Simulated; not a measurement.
GdSe:

```
Gd Se
1.0
     0.00000    2.88550    2.88550
     2.88550    0.00000    2.88550
     2.88550    2.88550    0.00000
Gd Se
1 1
Direct
  0.00000 0.00000 0.00000
  0.50000 0.50000 0.50000
```

Base run:

- Program: an electronic-structure code
- Functional: PBE
- Potentials or basis: built-in PAW
- Cutoff: 420 eV (not typed: the program's choice for these potentials)
- k mesh: 7 × 7 × 7
- Occupations: fermi-dirac, width 0.05 eV
- Spin: collinear spin, ferromagnetic start
- Starting moments: [10.5, 0.0] μB
- Fixed moment: 10.5 μB

Its results: pressure 16.7 GPa; site moments Gd +7.83; Se +1.01 μB.

Problem. The run is repeated on the same cell with these changes: fixed moment from 10.5 μB to 3.5 μB; moments at the start from [10.5, 0.0] to [3.5, 0.0]. What comes out?

Solution. Pressure 4.4 GPa; site moments Gd +3.89; Se -0.09 μB.

Caveats: the total moment is fixed, so each spin has its own Fermi level; a cell with one magnetic atom can't hold antiferromagnetic order, which such compounds often take; the thresholds are loose for stress.

Run times: of two timed runs behind this (PBE single point; inputs of 2 atoms), the shorter took 2.1 s of wall time and the longer 4.9 s, on 2 threads of Arm Neoverse V1. The hosts were shared with other jobs. The program was a development build.
